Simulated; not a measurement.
A relaxation computed with an electronic-structure code, from input to last step.

```yaml
crystal:
  lattice:
    - [3.2805, 1.8939975581, 5.8566666667]
    - [-3.2805, 1.8939975581, 5.8566666667]
    - [0.0, -3.7879951162, 5.8566666667]
  atoms:
    - { symbol: In, position: [0.355, 0.355, 0.355] }
    - { symbol: In, position: [0.145, 0.145, 0.145] }
    - { symbol: In, position: [0.645, 0.645, 0.645] }
    - { symbol: In, position: [0.855, 0.855, 0.855] }
    - { symbol: S, position: [0.56, 0.94, 0.25] }
    - { symbol: S, position: [0.25, 0.56, 0.94] }
    - { symbol: S, position: [0.94, 0.25, 0.56] }
    - { symbol: S, position: [0.44, 0.06, 0.75] }
    - { symbol: S, position: [0.75, 0.44, 0.06] }
    - { symbol: S, position: [0.06, 0.75, 0.44] }
basis:
  ecutwfc: 420
kpoints:
  mp_grid: { grid: [6, 6, 6] }
hamiltonian:
  xc: pbe
scf:
  occupations: { method: gaussian, width: 0.01 }
output:
  forces: true
  stress: true
  eigenvalues: true
relax:
  adjacent_minimum: "off"
  f_tol: 0.01
  max_steps: 40
```

```bash
dft run input.yaml --threads 2 --pin off --max-ram 5120MiB --backend cpu --events-out ev --progress --plain --runs-dir out
```

Method: DFT PBE, scalar-relativistic, plane waves, PAW.

Of 6 frames 5 are shown, positions in Å and forces in eV/Å; the SCF threshold varies from step to step. The mark taken_back stands on steps that the optimiser undid.

```xyz
10
Lattice="3.2805 1.8940 5.8567 -3.2805 1.8940 5.8567 0.0000 -3.7880 5.8567" Properties=species:S:1:pos:R:3:forces:R:3 pbc="T T T" step=1 free_energy_over_end_meV_per_atom=15.81
In    0.0000    0.0000    6.2374    0.0000    0.0000   -0.3474
In    0.0000    0.0000    2.5476    0.0000    0.0000    0.3474
In    0.0000    0.0000   11.3326    0.0000    0.0000    0.3474
In    0.0000    0.0000   15.0223    0.0000    0.0000   -0.3474
S    -1.2466    1.8940   10.2492   -0.6792    0.0000    0.0000
S    -1.0170   -2.0266   10.2492    0.3396   -0.5882    0.0000
S     2.2635    0.1326   10.2492    0.3396    0.5882    0.0000
S     1.2466   -1.8940    7.3208    0.6792    0.0000    0.0000
S     1.0170    2.0266    7.3208   -0.3396    0.5882    0.0000
S    -2.2635   -0.1326    7.3208   -0.3396   -0.5882    0.0000
10
Lattice="3.2805 1.8940 5.8567 -3.2805 1.8940 5.8567 0.0000 -3.7880 5.8567" Properties=species:S:1:pos:R:3:forces:R:3 pbc="T T T" step=2 free_energy_over_end_meV_per_atom=17.53 taken_back
In    0.0000    0.0000    6.3272    0.0000    0.0000    0.1860
In    0.0000    0.0000    2.4578    0.0000    0.0000   -0.1860
In    0.0000    0.0000   11.2428    0.0000    0.0000   -0.1860
In    0.0000    0.0000   15.1122    0.0000    0.0000    0.1860
S    -1.4248    1.8940   10.2492    0.7057    0.0000    0.0000
S    -0.9278   -2.1810   10.2492   -0.3528    0.6111    0.0000
S     2.3527    0.2870   10.2492   -0.3528   -0.6111    0.0000
S     1.4248   -1.8940    7.3208   -0.7057    0.0000    0.0000
S     0.9278    2.1810    7.3208    0.3528   -0.6111    0.0000
S    -2.3527   -0.2870    7.3208    0.3528    0.6111    0.0000
10
Lattice="3.2805 1.8940 5.8567 -3.2805 1.8940 5.8567 0.0000 -3.7880 5.8567" Properties=species:S:1:pos:R:3:forces:R:3 pbc="T T T" step=3 free_energy_over_end_meV_per_atom=0.27
In    0.0000    0.0000    6.2707    0.0000    0.0000   -0.0793
In    0.0000    0.0000    2.5143    0.0000    0.0000    0.0793
In    0.0000    0.0000   11.2993    0.0000    0.0000    0.0793
In    0.0000    0.0000   15.0557    0.0000    0.0000   -0.0793
S    -1.3290    1.8940   10.2492   -0.0515    0.0000    0.0000
S    -0.9757   -2.0980   10.2492    0.0257   -0.0446    0.0000
S     2.3048    0.2040   10.2492    0.0257    0.0446    0.0000
S     1.3290   -1.8940    7.3208    0.0515    0.0000    0.0000
S     0.9757    2.0980    7.3208   -0.0257    0.0446    0.0000
S    -2.3048   -0.2040    7.3208   -0.0257   -0.0446    0.0000
10
Lattice="3.2805 1.8940 5.8567 -3.2805 1.8940 5.8567 0.0000 -3.7880 5.8567" Properties=species:S:1:pos:R:3:forces:R:3 pbc="T T T" step=4 free_energy_over_end_meV_per_atom=0.11
In    0.0000    0.0000    6.2662    0.0000    0.0000   -0.0446
In    0.0000    0.0000    2.5188    0.0000    0.0000    0.0446
In    0.0000    0.0000   11.3038    0.0000    0.0000    0.0446
In    0.0000    0.0000   15.0512    0.0000    0.0000   -0.0446
S    -1.3316    1.8940   10.2492   -0.0106    0.0000    0.0000
S    -0.9744   -2.1002   10.2492    0.0053   -0.0092    0.0000
S     2.3061    0.2062   10.2492    0.0053    0.0092    0.0000
S     1.3316   -1.8940    7.3208    0.0106    0.0000    0.0000
S     0.9744    2.1002    7.3208   -0.0053    0.0092    0.0000
S    -2.3061   -0.2062    7.3208   -0.0053   -0.0092    0.0000
10
Lattice="3.2805 1.8940 5.8567 -3.2805 1.8940 5.8567 0.0000 -3.7880 5.8567" Properties=species:S:1:pos:R:3:forces:R:3 pbc="T T T" step=6 free_energy_over_end_meV_per_atom=0.00
In    0.0000    0.0000    6.2520    0.0000    0.0000    0.0000
In    0.0000    0.0000    2.5330    0.0000    0.0000    0.0000
In    0.0000    0.0000   11.3180    0.0000    0.0000    0.0000
In    0.0000    0.0000   15.0370    0.0000    0.0000    0.0000
S    -1.3274    1.8940   10.2492    0.0004    0.0000    0.0000
S    -0.9765   -2.0966   10.2492   -0.0002    0.0003    0.0000
S     2.3040    0.2026   10.2492   -0.0002   -0.0003    0.0000
S     1.3274   -1.8940    7.3208   -0.0004    0.0000    0.0000
S     0.9765    2.0966    7.3208    0.0002   -0.0003    0.0000
S    -2.3040   -0.2026    7.3208    0.0002    0.0003    0.0000
```

It took 71 s on 2 threads of Arm Neoverse V1 (shared host), peak memory 0.68 GiB.